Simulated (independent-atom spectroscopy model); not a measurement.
**Simulated characterisation of AlAgSe₂**

Density 5.099 g/cm³ (from a cell in the Crystallography Open Database); formula mass 293 g/mol; mass fractions Al 9.2 %, Ag 36.8 %, Se 53.9 %.

**Photon attenuation.** Calculated by the mixture rule from the Elam, Ravel and Sieber tables (narrow beam).

| hν (keV) | μ/ρ (cm²/g) | half-value layer (mm) | photo (%) | coherent (%) | incoherent (%) |
| --- | --- | --- | --- | --- | --- |
| 4.41 | 618.6 | 0.00220 | 99.4 | 0.6 | 0.0 |
| 17.48 | 47.49 | 0.0286 | 97.7 | 2.1 | 0.2 |
| 30 | 22.23 | 0.0611 | 97.4 | 2.1 | 0.5 |
| 42.8 | 8.542 | 0.159 | 95.4 | 3.2 | 1.4 |
| 50 | 5.599 | 0.243 | 94.0 | 3.8 | 2.2 |
| 59.54 | 3.485 | 0.390 | 91.9 | 4.6 | 3.5 |
| 100 | 0.8958 | 1.52 | 79.5 | 7.2 | 13.3 |
| 300 | 0.1288 | 10.6 | 22.6 | 6.5 | 70.9 |
| 511 | 0.08479 | 16.0 | 8.2 | 3.5 | 88.2 |
| 629 | 0.07478 | 18.2 | 5.6 | 2.7 | 91.7 |

**Core-loss edges.** Simulated for a thin specimen: atoms × partial cross section (first Born approximation, Dirac-Hartree-Slater continuum), single scattering, no white lines or giant resonances. Listed are K, p, d and f edges from 35 to 3200 eV; where a pair is split by more than 0.35 of the window only the lower edge is given, and overlap of windows is ignored.

Conditions: 200 keV beam, collection semi-angle 10 mrad, window 100 eV.

| edge (eV) | assignment | relative intensity | cross section (b) |
| --- | --- | --- | --- |
| 55 | Se M4,5 | 100.0 | 135000 |
| 58 | Ag N2,3 | 16.9 | 45400 |
| 72 | Al L2,3 | 44.7 | 120000 |
| 161 | Se M2,3 | 6.2 | 8290 |
| 368 | Ag M4,5 | 4.3 | 11700 |
| 573 | Ag M2,3 | 0.51 | 1370 |
| 1434 | Se L3 | 0.18 | 243 |
| 1559 | Al K | 0.033 | 88.5 |

**X-ray fluorescence.** Calculated with the Sherman equation for a thick sample under monochromatic light: primary fluorescence only, ideal detector. Only a fixed set of main lines is modelled (Kα, Kβ; from Sc Lℓ, Lη, Lα, Lβ1-4,6,15, Lγ1-3; from Gd Mα and Mβ, which are rough), and Siegbahn partners within 80 eV are merged at their weighted mean. Lines under 1 keV or 0.3 % are left out.

Conditions: 20.216 keV photons, incidence 45°, take-off 45° from the surface.

```tsv
energy (keV)	assignment	relative intensity	depth (μm)
11.208	Se Kα1,2	100.0	17
12.494	Se Kβ1,3	17.8	20
12.652	Se Kβ2	1.0	20
```

The depth is the 1/e sampling depth of each line in this geometry.

**Photoelectron survey.** Peak areas are calculated for a homogeneous solid (computed cross sections, dipole angular factors, TPP-2M paths, tabulated binding energies of the elements, no chemical shifts). The TPP-2M gap parameter is set to 0, which shortens the paths if the solid is an insulator. At this photon energy non-dipole terms are ignored and TPP-2M is extrapolated. Listed are full shells bound by more than 14 eV, with kinetic energy above 150 eV and area above 1 % of the strongest (a doublet is listed only if both partners pass the cuts on binding and kinetic energy, and then whole if its stronger partner passes 1 %); Auger lines and the 2s levels of N, O and F are left out, and shallow levels are bands in real solids.

Conditions: photon energy 9251.7 eV, 90° between source and analyser.

```
binding energy (eV)  assignment  relative intensity
               58.3    Ag 4p3/2                 3.7
               63.7    Ag 4p1/2                 2.1
               97.0       Ag 4s                 4.4
              117.8       Al 2s                 1.5
              160.7    Se 3p3/2                 8.0
              166.5    Se 3p1/2                 4.5
              229.6       Se 3s                15.7
              368.3    Ag 3d5/2                 3.6
              374.0    Ag 3d3/2                 2.6
              573.0    Ag 3p3/2                21.4
              603.8    Ag 3p1/2                12.2
              719.0       Ag 3s                21.7
             1433.9    Se 2p3/2                51.3
             1474.3    Se 2p1/2                28.4
             1559.0       Al 1s                20.6
             1652.0       Se 2s                86.5
             3351.0    Ag 2p3/2               100.0
             3524.0    Ag 2p1/2                56.2
             3806.0       Ag 2s                77.0
```
